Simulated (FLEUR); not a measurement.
# CaF3 (I4/mmm) in FLEUR: further runs

One crystal, CaF3, is run at these levels: r2SCAN; tasks: band structure, equation of state.

Everything below comes from runs of FLEUR MaX-R8.1 (later development tree). Logs are shortened: lines on timing, memory, paths and dates and some standing lists are left out, and cuts for length are marked.

### Step 1. Starting point

Symmetry: I4/mmm, No. 139, tetragonal system. The conventional cell has a = 3.799 Å, b = 3.799 Å, c = 6.445 Å, α = 90.00°, β = 90.00°, γ = 90.00°. Ca (site symmetry 4/mmm) has 12 F at 2.49 to 2.69 Å as nearest neighbours. Around F (site symmetry 4/mmm) lie 8 F at 2.49 Å and 4 Ca at 2.69 Å. Around F (site symmetry -4m2) lie 4 Ca at 2.49 Å and 8 F at 2.49 to 2.69 Å.

The cell comes from a database or a generator and needn't be the stable form of this composition.

### Step 2. Band structure, r2SCAN

File inp.xml:

```xml
<?xml version="1.0" encoding="UTF-8" standalone="no"?>
<fleurInput fleurInputVersion="0.39">
   <comment>
      CaF3                                                                                                
   </comment>
   <calculationSetup>
      <cutoffs Kmax="4.1" Gmax="12.7" GmaxXC="12.7" numbands="0"/>
      <scfLoop itmax="80" minDistance="0.0001" maxIterBroyd="30" imix="Anderson" alpha="0.05" precondParam="0.0" spinf="2.0" sdNocoIR="T"/>
      <coreElectrons ctail="F" frcor="F" kcrel="0" coretail_lmax="0"/>
      <xcFunctional name="LibXC" relativisticCorrections="F">
         <LibXCName exchange="mgga_x_r2scan" correlation="mgga_c_r2scan"/>
         <AuxGGA exchange="117" correlation="130"/>
      </xcFunctional>
      <magnetism jspins="1"/>
      <soc l_soc="F" theta="0.0" phi="0.0" spav="F"/>
      <expertModes spex="0" secvar="F"/>
      <geometryOptimization l_f="F" forcealpha="1.0" forcemix="BFGS" epsdisp="0.00001" epsforce="0.00001"/>
      <ldaU l_linMix="F" mixParam="0.05" spinf="1.0"/>
   </calculationSetup>
   <cell>
      <bzIntegration valenceElectrons="31.0" mode="hist" fermiSmearingEnergy="0.00183747">
         <kPointListSelection listName="default-1"/>
         <!-- k-points included here -->
         <xi:include xmlns:xi="http://www.w3.org/2001/XInclude" href="kpts.xml"> </xi:include>
      </bzIntegration>
      <!-- symmetry operations included here -->
[... 35 lines left out ...]
         <lo type="SCLO" l="1" n="2" eDeriv="2"/>
         <lo type="SCLO" l="2" n="3" eDeriv="2"/>
      </species>
   </atomSpecies>
   <atomGroups>
      <atomGroup species="Calcium (Ca)">
         <relPos label="                   1">.0000000000 .0000000000 .0000000000</relPos>
         <force calculate="T" relaxXYZ="TTT"/>
      </atomGroup>
      <atomGroup species="Fluorine (F)">
         <relPos label="                   2">1.000/2.000 1.000/2.000 .0000000000</relPos>
         <force calculate="T" relaxXYZ="TTT"/>
      </atomGroup>
      <atomGroup species="Fluorine (F)">
         <relPos label="                   3">1.000/4.000 -1.000/4.000 1.000/2.000</relPos>
         <relPos label="                   4">-1.000/4.000 1.000/4.000 1.000/2.000</relPos>
         <force calculate="T" relaxXYZ="TTT"/>
      </atomGroup>
   </atomGroups>
   <output dos="F" band="F" slice="F">
      <checks vchk="F" cdinf="F"/>
      <bandDOS minEnergy="-.5*Htr" maxEnergy="0.5*Htr" sigma="0.015" storeEVData="T"/>
      <vacuumDOS vacdos="F" integ="F" star="F" nstars="0" locx1="0.0" locy1="0.0" locx2="0.0" locy2="0.0" nstm="0" tworkf="0.0"/>
      <unfoldingBand unfoldBand="F" supercellX="1" supercellY="1" supercellZ="1"/>
      <plotting iplot="0" polar="F">
         <plot TwoD="T" vec1="  1.0  0.0  0.0" vec2="  0.0  1.0  0.0" vec3="  0.0  0.0  1.0" zero="  0.0  0.0  0.0" file="plot"/>
      </plotting>
      <chargeDensitySlicing numkpt="0" minEigenval="0.0" maxEigenval="0.0" nnne="0" pallst="F"/>
      <specialOutput eonly="F"/>
      <moessbauerParams electricFieldGradient="T" isomerShift="T" coreHyperfine="T" valenceHyperfine="T"/>
      <magneticCircularDichroism mcd="F" energyLo="-10.0" energyUp="0.0"/>
   </output>
  <!-- We include the file relax.xml here to enable relaxations (see documentation) -->
  <xi:include xmlns:xi="http://www.w3.org/2001/XInclude" href="relax.xml"> <xi:fallback/> </xi:include>
</fleurInput>
```

File crystal.txt:

```
CaF3
&input cartesian=F /
-1.8994070000  1.8994070000  3.2226830000
1.8994070000  -1.8994070000  3.2226830000
1.8994070000  1.8994070000  -3.2226830000
1.8897261246
1.0 1.0 1.0

4
20 0.0000000000  0.0000000000  0.0000000000
9 0.5000000000  0.5000000000  0.0000000000
9 0.2500000000  0.7500000000  0.5000000000
9 0.7500000000  0.2500000000  0.5000000000

&kpt div1=10 div2=10 div3=10 gamma=T /
```

File inp.xml (bands):

```
<?xml version="1.0" encoding="UTF-8" standalone="no"?>
<fleurInput fleurInputVersion="0.39">
   <comment>
      CaF3                                                                                                
   </comment>
   <calculationSetup>
      <cutoffs Kmax="4.1" Gmax="12.7" GmaxXC="12.7" numbands="0"/>
      <scfLoop itmax="80" minDistance="0.0001" maxIterBroyd="30" imix="Anderson" alpha="0.05" precondParam="0.0" spinf="2.0" sdNocoIR="T"/>
      <coreElectrons ctail="F" frcor="F" kcrel="0" coretail_lmax="0"/>
      <xcFunctional name="LibXC" relativisticCorrections="F">
         <LibXCName exchange="mgga_x_r2scan" correlation="mgga_c_r2scan"/>
         <AuxGGA exchange="117" correlation="130"/>
      </xcFunctional>
      <magnetism jspins="1"/>
      <soc l_soc="F" theta="0.0" phi="0.0" spav="F"/>
      <expertModes spex="0" secvar="F"/>
      <geometryOptimization l_f="F" forcealpha="1.0" forcemix="BFGS" epsdisp="0.00001" epsforce="0.00001"/>
      <ldaU l_linMix="F" mixParam="0.05" spinf="1.0"/>
   </calculationSetup>
   <cell>
      <bzIntegration valenceElectrons="31.0" mode="hist" fermiSmearingEnergy="0.00183747">
         <kPointListSelection listName="path-1"/>
         <!-- k-points included here -->
         <xi:include xmlns:xi="http://www.w3.org/2001/XInclude" href="kpts.xml"> </xi:include>
      </bzIntegration>
[... 36 lines left out ...]
         <lo type="SCLO" l="1" n="2" eDeriv="2"/>
         <lo type="SCLO" l="2" n="3" eDeriv="2"/>
      </species>
   </atomSpecies>
   <atomGroups>
      <atomGroup species="Calcium (Ca)">
         <relPos label="                   1">.0000000000 .0000000000 .0000000000</relPos>
         <force calculate="T" relaxXYZ="TTT"/>
      </atomGroup>
      <atomGroup species="Fluorine (F)">
         <relPos label="                   2">1.000/2.000 1.000/2.000 .0000000000</relPos>
         <force calculate="T" relaxXYZ="TTT"/>
      </atomGroup>
      <atomGroup species="Fluorine (F)">
         <relPos label="                   3">1.000/4.000 -1.000/4.000 1.000/2.000</relPos>
         <relPos label="                   4">-1.000/4.000 1.000/4.000 1.000/2.000</relPos>
         <force calculate="T" relaxXYZ="TTT"/>
      </atomGroup>
   </atomGroups>
   <output dos="F" band="T" slice="F">
      <checks vchk="F" cdinf="F"/>
      <bandDOS minEnergy="-.5*Htr" maxEnergy="0.5*Htr" sigma="0.015" storeEVData="T"/>
      <vacuumDOS vacdos="F" integ="F" star="F" nstars="0" locx1="0.0" locy1="0.0" locx2="0.0" locy2="0.0" nstm="0" tworkf="0.0"/>
      <unfoldingBand unfoldBand="F" supercellX="1" supercellY="1" supercellZ="1"/>
      <plotting iplot="0" polar="F">
         <plot TwoD="T" vec1="  1.0  0.0  0.0" vec2="  0.0  1.0  0.0" vec3="  0.0  0.0  1.0" zero="  0.0  0.0  0.0" file="plot"/>
      </plotting>
      <chargeDensitySlicing numkpt="0" minEigenval="0.0" maxEigenval="0.0" nnne="0" pallst="F"/>
      <specialOutput eonly="F"/>
      <moessbauerParams electricFieldGradient="T" isomerShift="T" coreHyperfine="T" valenceHyperfine="T"/>
      <magneticCircularDichroism mcd="F" energyLo="-10.0" energyUp="0.0"/>
   </output>
  <!-- We include the file relax.xml here to enable relaxations (see documentation) -->
  <xi:include xmlns:xi="http://www.w3.org/2001/XInclude" href="relax.xml"> <xi:fallback/> </xi:include>
</fleurInput>
```

Potentials or basis: all-electron, FLAPW.

The run is started by

```
inpgen -f crystal.txt -profile fastHighL
# inp.xml edited to the form shown
fleur_MPI
fleur_MPI   # second run, on inp.xml (bands)
```

The program printed:

```text
Welcome to FLEUR        (www.flapw.de)
      MaX-Release 8.1          (www.max-centre.eu)
 func_ids         498         497         498         497
 MetaGGA potential functional detected - V_tau will be computed
 Auxiliary Potential for radial basis: exchange=         117  correlation=         130
The functional 'Re-regularized SCAN exchange by Furness et al' is an exchange functional, it belongs to the 'MGGA' family and is defined in the reference(s):
[1] J. W. Furness, A. D. Kaplan, J. Ning, J. P. Perdew, and J. Sun.,  J. Phys. Chem. Lett. 11, 8208-8215 (2020)
[2] J. W. Furness, A. D. Kaplan, J. Ning, J. P. Perdew, and J. Sun.,  J. Phys. Chem. Lett. 11, 9248-9248 (2020)
The functional 'Re-regularized SCAN correlation by Furness et al' is a correlation functional, it belongs to the 'MGGA' family and is defined in the reference(s):
[1] J. W. Furness, A. D. Kaplan, J. Ning, J. P. Perdew, and J. Sun.,  J. Phys. Chem. Lett. 11, 8208-8215 (2020)
[2] J. W. Furness, A. D. Kaplan, J. Ning, J. P. Perdew, and J. Sun.,  J. Phys. Chem. Lett. 11, 9248-9248 (2020)
 Using same functional for VXC and EXC

 ========== k-point set info ==========
 Selected k-point list: default-1
 k-point list type: mesh
 10 x 10 x 10
 Number of k points: 102

 ------------Calculation Setup---------------------------
 Number of MPI-tasks      :            1
 Number of PE/node        :            1
 Number of OMP-threads    :            1
 Most efficient MPI parallelization for:
           1           2           3           6          17          34          51         102
 Additional eigenvalue parallelization possible
 Number of basis functions:          516
 Approximate size of matrices (H+S) per k-point:         0.004 GB
 --------------------------------------------------------
The functional 'Hammer, Hansen, and Norskov' is an exchange functional, it belongs to the 'GGA' family and is defined in the reference(s):
[1] B. Hammer, L. B. Hansen, and J. K. Nørskov.,  Phys. Rev. B 59, 7413 (1999)
The functional 'Perdew, Burke & Ernzerhof' is a correlation functional, it belongs to the 'GGA' family and is defined in the reference(s):
[1] J. P. Perdew, K. Burke, and M. Ernzerhof.,  Phys. Rev. Lett. 77, 3865 (1996)
[2] J. P. Perdew, K. Burke, and M. Ernzerhof.,  Phys. Rev. Lett. 78, 1396 (1997)
 Using same functional for VXC and EXC
 Using auxiliary GGA potential for the first iteration of MetaGGA calculation.
 Reset of history
 Reset of history
 Iteration:     1   Distance:      21.45223647 me/bohr^3
The functional 'Hammer, Hansen, and Norskov' is an exchange functional, it belongs to the 'GGA' family and is defined in the reference(s):
[1] B. Hammer, L. B. Hansen, and J. K. Nørskov.,  Phys. Rev. B 59, 7413 (1999)
The functional 'Perdew, Burke & Ernzerhof' is a correlation functional, it belongs to the 'GGA' family and is defined in the reference(s):
[1] J. P. Perdew, K. Burke, and M. Ernzerhof.,  Phys. Rev. Lett. 77, 3865 (1996)
[2] J. P. Perdew, K. Burke, and M. Ernzerhof.,  Phys. Rev. Lett. 78, 1396 (1997)
 Using same functional for VXC and EXC
 Iteration:     2   Distance:      18.77210951 me/bohr^3
The functional 'Hammer, Hansen, and Norskov' is an exchange functional, it belongs to the 'GGA' family and is defined in the reference(s):
[1] B. Hammer, L. B. Hansen, and J. K. Nørskov.,  Phys. Rev. B 59, 7413 (1999)
The functional 'Perdew, Burke & Ernzerhof' is a correlation functional, it belongs to the 'GGA' family and is defined in the reference(s):
[1] J. P. Perdew, K. Burke, and M. Ernzerhof.,  Phys. Rev. Lett. 77, 3865 (1996)
[2] J. P. Perdew, K. Burke, and M. Ernzerhof.,  Phys. Rev. Lett. 78, 1396 (1997)
 Using same functional for VXC and EXC
 Iteration:     3   Distance:      16.35043345 me/bohr^3
The functional 'Hammer, Hansen, and Norskov' is an exchange functional, it belongs to the 'GGA' family and is defined in the reference(s):
[1] B. Hammer, L. B. Hansen, and J. K. Nørskov.,  Phys. Rev. B 59, 7413 (1999)
The functional 'Perdew, Burke & Ernzerhof' is a correlation functional, it belongs to the 'GGA' family and is defined in the reference(s):
[1] J. P. Perdew, K. Burke, and M. Ernzerhof.,  Phys. Rev. Lett. 77, 3865 (1996)
[2] J. P. Perdew, K. Burke, and M. Ernzerhof.,  Phys. Rev. Lett. 78, 1396 (1997)
 Using same functional for VXC and EXC
 Iteration:     4   Distance:      11.01255768 me/bohr^3
The functional 'Hammer, Hansen, and Norskov' is an exchange functional, it belongs to the 'GGA' family and is defined in the reference(s):
[1] B. Hammer, L. B. Hansen, and J. K. Nørskov.,  Phys. Rev. B 59, 7413 (1999)
The functional 'Perdew, Burke & Ernzerhof' is a correlation functional, it belongs to the 'GGA' family and is defined in the reference(s):
[1] J. P. Perdew, K. Burke, and M. Ernzerhof.,  Phys. Rev. Lett. 77, 3865 (1996)
[2] J. P. Perdew, K. Burke, and M. Ernzerhof.,  Phys. Rev. Lett. 78, 1396 (1997)
 Using same functional for VXC and EXC
 Iteration:     5   Distance:       9.00285058 me/bohr^3
The functional 'Hammer, Hansen, and Norskov' is an exchange functional, it belongs to the 'GGA' family and is defined in the reference(s):
[1] B. Hammer, L. B. Hansen, and J. K. Nørskov.,  Phys. Rev. B 59, 7413 (1999)
The functional 'Perdew, Burke & Ernzerhof' is a correlation functional, it belongs to the 'GGA' family and is defined in the reference(s):
[1] J. P. Perdew, K. Burke, and M. Ernzerhof.,  Phys. Rev. Lett. 77, 3865 (1996)
[2] J. P. Perdew, K. Burke, and M. Ernzerhof.,  Phys. Rev. Lett. 78, 1396 (1997)
 Using same functional for VXC and EXC
 Iteration:     6   Distance:       6.30028399 me/bohr^3
The functional 'Hammer, Hansen, and Norskov' is an exchange functional, it belongs to the 'GGA' family and is defined in the reference(s):
[1] B. Hammer, L. B. Hansen, and J. K. Nørskov.,  Phys. Rev. B 59, 7413 (1999)
The functional 'Perdew, Burke & Ernzerhof' is a correlation functional, it belongs to the 'GGA' family and is defined in the reference(s):
[1] J. P. Perdew, K. Burke, and M. Ernzerhof.,  Phys. Rev. Lett. 77, 3865 (1996)
[2] J. P. Perdew, K. Burke, and M. Ernzerhof.,  Phys. Rev. Lett. 78, 1396 (1997)
 Using same functional for VXC and EXC
[... 47 lines left out ...]
[2] J. P. Perdew, K. Burke, and M. Ernzerhof.,  Phys. Rev. Lett. 78, 1396 (1997)
 Using same functional for VXC and EXC
 Iteration:    14   Distance:       0.00349991 me/bohr^3
The functional 'Hammer, Hansen, and Norskov' is an exchange functional, it belongs to the 'GGA' family and is defined in the reference(s):
[1] B. Hammer, L. B. Hansen, and J. K. Nørskov.,  Phys. Rev. B 59, 7413 (1999)
The functional 'Perdew, Burke & Ernzerhof' is a correlation functional, it belongs to the 'GGA' family and is defined in the reference(s):
[1] J. P. Perdew, K. Burke, and M. Ernzerhof.,  Phys. Rev. Lett. 77, 3865 (1996)
[2] J. P. Perdew, K. Burke, and M. Ernzerhof.,  Phys. Rev. Lett. 78, 1396 (1997)
 Using same functional for VXC and EXC
 Iteration:    15   Distance:       0.00322270 me/bohr^3
The functional 'Hammer, Hansen, and Norskov' is an exchange functional, it belongs to the 'GGA' family and is defined in the reference(s):
[1] B. Hammer, L. B. Hansen, and J. K. Nørskov.,  Phys. Rev. B 59, 7413 (1999)
The functional 'Perdew, Burke & Ernzerhof' is a correlation functional, it belongs to the 'GGA' family and is defined in the reference(s):
[1] J. P. Perdew, K. Burke, and M. Ernzerhof.,  Phys. Rev. Lett. 77, 3865 (1996)
[2] J. P. Perdew, K. Burke, and M. Ernzerhof.,  Phys. Rev. Lett. 78, 1396 (1997)
 Using same functional for VXC and EXC
 Iteration:    16   Distance:       0.00037791 me/bohr^3
The functional 'Hammer, Hansen, and Norskov' is an exchange functional, it belongs to the 'GGA' family and is defined in the reference(s):
[1] B. Hammer, L. B. Hansen, and J. K. Nørskov.,  Phys. Rev. B 59, 7413 (1999)
The functional 'Perdew, Burke & Ernzerhof' is a correlation functional, it belongs to the 'GGA' family and is defined in the reference(s):
[1] J. P. Perdew, K. Burke, and M. Ernzerhof.,  Phys. Rev. Lett. 77, 3865 (1996)
[2] J. P. Perdew, K. Burke, and M. Ernzerhof.,  Phys. Rev. Lett. 78, 1396 (1997)
 Using same functional for VXC and EXC
 Iteration:    17   Distance:       0.00023451 me/bohr^3
The functional 'Hammer, Hansen, and Norskov' is an exchange functional, it belongs to the 'GGA' family and is defined in the reference(s):
[1] B. Hammer, L. B. Hansen, and J. K. Nørskov.,  Phys. Rev. B 59, 7413 (1999)
The functional 'Perdew, Burke & Ernzerhof' is a correlation functional, it belongs to the 'GGA' family and is defined in the reference(s):
[1] J. P. Perdew, K. Burke, and M. Ernzerhof.,  Phys. Rev. Lett. 77, 3865 (1996)
[2] J. P. Perdew, K. Burke, and M. Ernzerhof.,  Phys. Rev. Lett. 78, 1396 (1997)
 Using same functional for VXC and EXC
 Iteration:    18   Distance:       0.00004406 me/bohr^3

 ********************************************************************
 Run finished successfully
 Stop message:
   all done
 ********************************************************************
```

Run time: 2.8 min. Hardware: 1 thread of Arm Neoverse V2, shared host; peak memory 0.11 GiB.

Results:

| Quantity | Value |
| --- | --- |
| Free energy | -26681.9227 eV |
| Band gap along the path | none (metal or under the smearing width) |
| Valence electrons inside the program's atomic spheres | Ca 8.12; F 6.68, 6.79 (radii Ca 2.47, F 1.89 bohr) |

Levels at the corners of the path, in eV from the Fermi level:
```tsv
point	band 14	band 15	band 16	band 17	band 18	band 19
Γ	-0.03	0.00	0.00	8.88	9.71	9.87
X	-0.16	-0.05	0.10	9.63	9.78	10.24
Y	-0.24	-0.12	-0.09	9.82	10.01	10.22
S	-0.33	-0.33	0.02	9.52	9.77	10.40
Γ	-0.03	0.00	0.00	8.88	9.71	9.87
Z	-0.46	-0.31	-0.31	8.76	9.22	10.08
S1	-0.33	-0.33	0.02	9.52	9.77	10.40
N	-0.43	-0.31	-0.01	9.79	10.19	10.45
P	-0.25	-0.19	-0.14	9.65	10.31	10.31
Y1	-0.24	-0.12	-0.09	9.82	10.01	10.22
Z	-0.46	-0.31	-0.31	8.76	9.22	10.08
X	-0.16	-0.05	0.10	9.63	9.78	10.24
P	-0.25	-0.19	-0.14	9.65	10.31	10.31
```

Core levels (eV from the Fermi level):
| atom | levels |
| --- | --- |
| 1 Ca | 1s1/2 -3939.2, 2s1/2 -403.8, 2p1/2 -326.5, 2p3/2 -322.8 |
| 2 F | 1s1/2 -651.8 |
| 3 F | 1s1/2 -651.3 |
| 4 F | 1s1/2 -651.3 |

Caveat: the meta-GGA is that of a development version, with a GGA for the radial functions and cores and without core tails; an odd number of electrons without spin polarisation forces a metal; a magnetic or distorted state may lie lower.

(Part 1 of 2 ends here.)
